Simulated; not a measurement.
Input file:

```yaml
crystal:
  lattice:
    - [5.7652830772, 0.0, 0.0]
    - [-2.8826415386, 4.9928816049, 0.0]
    - [0.0, 0.0, 3.3954704221]
  atoms:
    - { symbol: Tl, position: [0.0, 0.0, 0.0] }
    - { symbol: Bi, position: [0.6666666667, 0.3333333333, 0.5] }
    - { symbol: Bi, position: [0.3333333333, 0.6666666667, 0.5] }
basis:
  ecutwfc: 420
kpoints:
  mp_grid: { grid: [9, 9, 12] }
  band_path:
    path:
      - [[0.0, 0.0, 0.0], [0.5, 0.0, 0.0], [0.33333333, 0.33333333, 0.0], [0.0, 0.0, 0.0], [0.0, 0.0, 0.5], [0.5, 0.0, 0.5], [0.33333333, 0.33333333, 0.5], [0.0, 0.0, 0.5]]
      - [[0.5, 0.0, 0.5], [0.5, 0.0, 0.0]]
      - [[0.33333333, 0.33333333, 0.5], [0.33333333, 0.33333333, 0.0]]
    npoints: 14
hamiltonian:
  xc: pbesol
scf:
  occupations: { method: gaussian, width: 0.1 }
output:
  forces: true
  stress: true
  eigenvalues: true
  populations: true
  dos: { projected: true, de: 0.02, nscf_kmesh: { grid: [14, 14, 18] } }
  bader: true
```

It can be run as
```bash
dft run input.yaml --threads 1 --pin off --backend cpu --events-out ev --progress --plain --runs-dir out  # memory cap (--max-ram) not shown
```

Theory: DFT PBEsol, scalar-relativistic, plane waves, PAW.

Part of what the program printed, abridged:

```
Pseudopotentials: kind: paw
Pseudopotential: Tl, paw, valence charge 13, recommended cutoff 420 eV (normal)
Pseudopotential: Bi, paw, valence charge 15, recommended cutoff 420 eV (normal)
Functional definition: PBEsol
Crystal: 3 atoms, lattice volume = 97.740 Å³
Basis set: ecut = 420 eV, 1907 PW (Γ), exchange–correlation on 80×80×48 points (8 copies of the dense FFT grid, shifted against one another)
Bands: 26, of which v1, the nominal top of the filled ones, is band 22 counted from 1 (21 counted from 0)
Symmetry: 24 space group operations
Space group: P6/mmm (ITA 191), of the structure as read, at distance tolerance 4.6e-5 Å
k-points: 84 of 972
Initial density: superposition of atomic densities (neutral atoms: chi_scale 0, normalization atom), corrected by the library's trained network
Initial wavefunctions: pseudopotential atomic-orbital guess
Functional: x = pbesol(κ = 0.804, μ = 0.12345679), c = pbesol(β = 0.046)
SCF iter   1: F=—  HF=-35779.726180 eV  |F-HF|=—  |Δ(HF+E_count)|=         —  Δρ=1.85e-3  dr2=3.68e-3  ethr=1.77e-3  ⟨swp⟩=6.2  Hψ=10037  notcnv=0
SCF iter   2: F=—  HF=-35779.723831 eV  |F-HF|=—  |Δ(HF+E_count)|=   2.35e-3  Δρ=9.91e-4  dr2=1.15e-3  ethr=8.56e-6  ⟨swp⟩=2.1  Hψ=4422  notcnv=0
SCF iter   3: F=—  HF=-35779.723588 eV  |F-HF|=—  |Δ(HF+E_count)|=   2.43e-4  Δρ=2.79e-4  dr2=8.58e-5  ethr=2.67e-6  ⟨swp⟩=2.0  Hψ=3943  notcnv=0
SCF iter   4: F=—  HF=-35779.723531 eV  |F-HF|=—  |Δ(HF+E_count)|=   5.68e-5  Δρ=1.20e-4  dr2=2.60e-5  ethr=2.00e-7  ⟨swp⟩=2.2  Hψ=3965  notcnv=0
SCF iter   5: F=—  HF=-35779.723528 eV  |F-HF|=—  |Δ(HF+E_count)|=   3.02e-6  Δρ=2.70e-5  dr2=1.02e-6  ethr=6.06e-8  ⟨swp⟩=2.1  Hψ=2494  notcnv=0
SCF iter   6: F=-35779.723528 eV  HF=-35779.723528 eV  |F-HF|=1.11e-8  |Δ(HF+E_count)|=   1.35e-7  Δρ=3.82e-6  dr2=2.04e-8  ethr=2.33e-10  ⟨swp⟩=5.7  Hψ=11983  notcnv=0
SCF 1 converged in 6 iterations: F = -35779.723528 eV  dr2 = 2.04e-8
SCF converged after 6 iterations
Free energy (F): -35779.723528 eV
Harris-Foulkes:  -35779.723528 eV  (|F-HF|=1.11e-8)
Internal energy: -35779.715974 eV  (E = F + TS)
E sigma→0 (E₀):  -35779.719751 eV
Entropy (-TS):   -0.007554 eV (-2.518 meV/atom)
Fermi energy:    10.073806 eV
--- Per-component energies (eV) ---
  E_band       = -205.072771
  E_kinetic    = 936.266230
  E_local      = -3856.271209  (includes V_loc(G=0)·N_el)
  E_nonlocal   = 1442.506912
  E_hartree    = 1274.359198
  E_xc         = -528.767340
  E_vxc        = -429.611177  (∫ρ·V_xc dr)
  E_paw        = -31035.475197  (= ΣΔE_a)
  E_vpaw       = -846.679727  (= ΣTr[D̂ρ^β])
  E_aug_tail   = -0.000888  (compensation charges beyond the density's cutoff)
  E_ewald      = -4012.551449
  E_core_change = 0.217769  (= ΣΔE_core)
  E_smearing   = -0.007554  (= −TS)
--- Forces (eV/Å), atoms counted from 1 ---
  atom   1  Tl     0.00000000     0.00000000     0.00000000
  atom   2  Bi     0.00000000     0.00000000     0.00000000
  atom   3  Bi     0.00000000     0.00000000     0.00000000
--- Stress (GPa, compression-positive) ---
       -2.581148       0.000000       0.000000
        0.000000      -2.581148       0.000000
        0.000000       0.000000      -2.643907
  P = ⅓ Tr σ = -2.6021 GPa (-26.021 kbar)
--- Band table (eV; the first three rows and the last of 84) ---
  k-point 0: bands = ["-12.8387", "-12.7494", "-12.7494", "-12.7488", "-12.6843", "-12.6843", "-12.6731", "-12.6731", "-12.6390", "-12.6390", "-2.6040", "-1.5627", "-1.2842", "-1.2842", "-1.1389", "-1.1389", "0.1673", "4.0632", "7.0153", "7.0153", "8.2770", "8.2770", "12.4241", "15.3856", "16.3830", "16.3830"]
  k-point 1: bands = ["-12.8264", "-12.7490", "-12.7490", "-12.7355", "-12.6888", "-12.6888", "-12.6728", "-12.6728", "-12.6427", "-12.6427", "-2.5276", "-1.5240", "-1.2808", "-1.2808", "-1.1558", "-1.1558", "0.2379", "4.1185", "7.0892", "7.0892", "8.3865", "8.3865", "11.5399", "14.5180", "16.3382", "16.3382"]
  k-point 2: bands = ["-12.7926", "-12.7478", "-12.7478", "-12.7009", "-12.7009", "-12.6992", "-12.6718", "-12.6718", "-12.6529", "-12.6529", "-2.3042", "-1.4180", "-1.2714", "-1.2714", "-1.2014", "-1.2014", "0.4442", "4.2724", "7.3030", "7.3030", "8.7101", "8.7101", "9.9846", "12.8404", "15.7220", "16.0563"]
  k-point 83: bands = ["-12.7976", "-12.7576", "-12.7288", "-12.7288", "-12.7231", "-12.7231", "-12.6884", "-12.6096", "-12.5770", "-12.5770", "-1.4518", "-1.4518", "-1.2360", "-1.2360", "-1.0119", "0.2375", "0.2375", "5.3775", "6.5264", "6.5264", "6.5845", "10.6123", "10.6123", "11.3586", "13.2570", "13.2570"]
--- Löwdin populations: 3 sites ---
  site symbol q [e]
     0     Tl     13.2030
     1     Bi     14.8546
     2     Bi     14.8546
  spilling = 0.002044 (of n_electrons = 43.000000)
--- Bader charges: 3 sites ---
  site symbol charge [e]  shift [e]
     0     Tl      0.0911     0.0000
     1     Bi     -0.0455     0.0000
     2     Bi     -0.0455     0.0000
  estimated error of the sums over rays = 2.7e-4 e
```

The run converged.

Spin–orbit coupling is left out, which can shift energies with elements as heavy as these.

Run time: the PBEsol single point behind this (3 atoms in its input) needed 49 s on one thread (processor not recorded). The program was a development build.
